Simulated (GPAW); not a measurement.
Runs of GPAW 26.7.0 on Al2O3. The structure is hexagonal, space group P-6m2 (No. 187). Conventional cell: a = 2.884 Å, b = 2.884 Å, c = 9.337 Å, α = 90.00°, β = 90.00°, γ = 120.00°. Al (site symmetry 3m) is surrounded by 3 O at 1.80 Å. O (site symmetry 3m) has 3 Al at 1.80 Å as nearest neighbours. O (site symmetry -6m2) is surrounded by 6 Al at 2.18 Å. Measurements of this composition are mostly on another form, of space group No. 167.

| task | level | potentials or basis | cell | k mesh | cutoff (eV) | smearing | optimizer | fmax | max steps | convergence | target pressure | gap on the mesh (eV) | pressure (GPa) | largest force (eV/Å) |
| --- | --- | --- | --- | --- | --- | --- | --- | --- | --- | --- | --- | --- | --- | --- |
| relaxation of cell and atoms | PBE | GPAW PAW data sets (gpaw-data 1.2.1), pw | relaxed | 8 × 8 × 3 | 800 | fermi-dirac 0.05 eV | BFGS | 0.02 eV/Å | 60 | density=1e-05 forces=0.0001 | - | 4.72 | 0.0 | 0.01 |
| relaxation of cell and atoms | PBE | GPAW PAW data sets (gpaw-data 1.2.1), pw | relaxed to 2 GPa | 8 × 8 × 3 | 800 | fermi-dirac 0.05 eV | BFGS | 0.02 eV/Å | 60 | density=1e-05 forces=0.0001 | 2 GPa | (c) | 2.2 | 0.01 |
| electron localisation function | revPBE | the program's PAW data sets (release 1.2.1) made for this functional, pw | as given | 6 × 6 × 2 | 680 | fermi-dirac 0.01 eV | - | - | - | - | - | 4.87 | 2.7 | 0.41 |
| electron localisation function | PBEsol | PAW data sets generated in the run's folder for this functional, pw | as given | 6 × 6 × 2 | 680 | fermi-dirac 0.01 eV | - | - | - | - | - | 4.77 | (b) | (a) |

Alike in all rows: no spin polarisation.

Question: Estimate the missing entries.

Answer: (a) 0.25; (b) -2.6; (c) 4.48.

Caveats: the real-space grid changes only in steps as the cell moves (some runs); an odd mesh through Γ misses points on the zone boundary, where band edges often lie (some runs); the cutoff is short for stress and forces, so pressures can be off by a GPa or more (some runs).

Cost: 4 timed runs behind this (inputs of 5 atoms) took 23 s to 8.9 min of wall time each, on one thread of Arm Neoverse V1 or Intel Xeon Platinum 8259CL (Skylake/Cascade Lake). The hosts were shared with other jobs.
